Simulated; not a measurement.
## Charge transition levels of the In on the Al site in AlP, term by term

Computed with an electronic-structure code, DFT PBE, scalar-relativistic, plane waves, PAW. Settings: 420 eV cutoff, 2×2×2 k-mesh, shifted by half a step, Gaussian smearing of 0.01 eV, collinear spin in charge +1, -1 alone.

Host crystal, relaxed:

```yaml
crystal:
  lattice:
    - [0.00000, 2.75367, 2.75367]
    - [2.75367, 0.00000, 2.75367]
    - [2.75367, 2.75367, 0.00000]
  atoms:
    - { symbol: Al, position: [0.00000, 0.00000, 0.00000] }
    - { symbol: P, position: [0.75000, 0.75000, 0.75000] }
```

The In on the Al site was set at (0.000, 0.000, 0.000) of the host cell, in a supercell of 32 sites (668 Å³), relaxed at fixed cell in each charge q. The host's Kohn–Sham gap is 1.63 eV and its static dielectric constant 10.4 (mean). For each charge: the supercell's free energy over the neutral one with q electrons exchanged at the valence band top, F(q) − F(0) + qE_v; the image-charge term; and the term that aligns the potential far from the defect with the host's.

```
 q F(q) − F(0) + qE_v (eV) image charge (eV) alignment (eV)
+1                    0.051              0.229           0.251
 0                    0.000              0.000           0.000
-1                    2.215              0.229          -0.363
```

Question: Add the terms and find the levels between neighbouring charges, ε(q/q′) = [A(q′) − A(q)]/(q − q′), with and without the two corrections.

Answer: A(q): 0.532 eV for +1, 0.000 eV for 0, 2.081 eV for -1.
```json
{"level": "(+1/0)", "corrected (eV over E_v)": "-0.53", "uncorrected (eV)": "-0.05"}
{"level": "(0/-1)", "corrected (eV over E_v)": "2.08", "uncorrected (eV)": "2.21"}
```

As a check, a point charge in a simple cubic cell of this volume has q²αe²/(2εL) = 0.225 q² eV (e² = 14.40 eV Å, α = 2.837, L = 8.74 Å); the shape of the real cell can change it somewhat. The term grows as q², so it pushes donor levels down and acceptor levels up. The program doubts the alignment for q = +1, -1, so levels beside it are uncertain by about that term.

Question: Which of these charges is lowest with the Fermi level at the valence band top, at mid-gap and at the conduction band bottom?

Answer: The line A(q) + qE_F that lies lowest gives the charge: 0 at E_F = 0.00 eV, 0 at E_F = 0.82 eV, 0 at E_F = 1.63 eV. (+1/0) and (0/-1) fall outside this Kohn–Sham gap, so the change of charge isn't reached within it; the real gap is usually wider and may hold a localised level, while a level that comes from a carrier in the host's bands only marks the band edge and moves with it. In charge +1, -1 the cell has partly filled levels, from a carrier spread over the host's bands, a defect level that the small cell broadens into a band, or a degenerate defect level that the symmetric start can't split, so the levels beside it are doubtful. In charge +1 the extra carrier may sit in the host's bands, sampled away from their edge; a term of -0.53 eV would put the level beside it at that edge (it also undoes corrections that don't apply to a spread carrier) and isn't included above. In charge -1 the extra carrier may sit in the host's bands, sampled away from their edge; a term of -0.45 eV would put the level beside it at that edge (it also undoes corrections that don't apply to a spread carrier) and isn't included above. Charges beyond those computed could lie lower near the band edges.

Question: The neutral defect forms at 0.91 eV with atoms taken from and returned to the elements. What are the formation energies at those three Fermi levels, and what share of sites would hold the defect at 1200 K with E_F at mid-gap, if the host still stood at that temperature?

Answer: E_f = E_f(0) + A(q) + qE_F = 0.91, 0.91, 0.91 eV. In the dilute limit the share is exp(−E_f/k_BT) = exp(−0.909/0.1034) = 1.5×10⁻⁴, leaving out degeneracy and vibrational entropy. Both elements stand at their elemental potentials, a limit that the host or competing compounds often put out of reach. The small cell and the narrow Kohn–Sham gap leave errors of tenths of an eV or more, which change the share by orders of magnitude.

Run times: 7 of the runs behind this needed 1.9 to 77 s of wall time each (median 31 s), on 1 to 4 threads of Arm Neoverse N1 or Arm Neoverse V1 (where recorded). For example: PBE single point, 3.9 s on 4 threads; PBE relaxation (3 runs), 39 to 77 s each on 4 threads. Launch command of the longest: `dft run input.yaml --threads 4 --pin off --max-ram 6144MiB --backend cpu --events-out ev --progress --plain --runs-dir out`. The times give a sense of scale, and aren't a controlled comparison. Some machines were shared with other jobs. The program was a development build.
